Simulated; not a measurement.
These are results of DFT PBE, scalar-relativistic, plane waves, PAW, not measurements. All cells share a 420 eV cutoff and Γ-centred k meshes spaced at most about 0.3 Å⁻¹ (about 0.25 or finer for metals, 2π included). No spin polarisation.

These are static total energies at zero pressure.

Two relaxed structures of Nb₃B₂:

1.

Space group Cmce (No. 64). a = 5.082 Å, b = 9.602 Å, c = 5.580 Å, α = 90.00°, β = 90.00°, γ = 90.00°
```
atom  site  symmetry       x       y       z
  Nb    4b     2/m..  0.0000  0.0000  0.5000
  Nb    8f       m..  0.5000  0.3265  0.9160
   B    8e       .2.  0.2500  0.3529  0.2500
```

2.

Space group P4/mbm (No. 127). a = 6.216 Å, b = 6.216 Å, c = 3.300 Å, α = 90.00°, β = 90.00°, γ = 90.00°
```
atom  site  symmetry       x       y       z
  Nb    2a     4/m..  0.0000  0.0000  0.0000
  Nb    4h      m.2m  0.8217  0.3217  0.5000
   B    4g      m.2m  0.6054  0.1054  0.0000
```

Question: Which would you expect to be lower, and how large is the difference?

Answer: Cell 2 is lower, by 0.35 eV/atom. Cell 1 has space group Cmce (No. 64), 13.6 Å³/atom and no gap on its mesh; cell 2 has space group P4/mbm (No. 127), 12.7 Å³/atom and no gap. Counting B atoms around Nb (those within 1.25 times the shortest such distance or 1.15 times the sum of covalent radii; a slash parts the counts of unlike sites), cell 1 has Nb 4 and cell 2 has Nb 4/6. Cell 2 holds B–B pairs (shortest 1.85 Å); in cell 1 the shortest B–B distance is 2.54 Å. The denser one is the lower, and pressure would at first widen the difference. In cell 1, around Nb on a site of symmetry 2/m lie 4 B at 2.36 Å and 2 Nb at 2.86 Å; Nb on a site of symmetry m is surrounded by 4 B at 2.27–2.33 Å and 1 Nb at 2.86 Å; around B lie 6 Nb at 2.27–2.36 Å and 2 B at 2.54 Å. In cell 2, around Nb on a site of symmetry 4/m lie 4 B at 2.54 Å and 8 Nb at 2.82 Å; around Nb on a site of symmetry m2m lie 6 B at 2.46–2.52 Å and 4 Nb at 2.82 Å; B has 1 B at 1.85 Å and 8 Nb at 2.46–2.54 Å. Origin: cell 1, invented, then shaken at random and relaxed again; cell 2, reached from a Materials Project cell. Checks on cell 2: no imaginary mode on a 1×1×2 q mesh.

Cells relaxed within their symmetry can be saddle points.
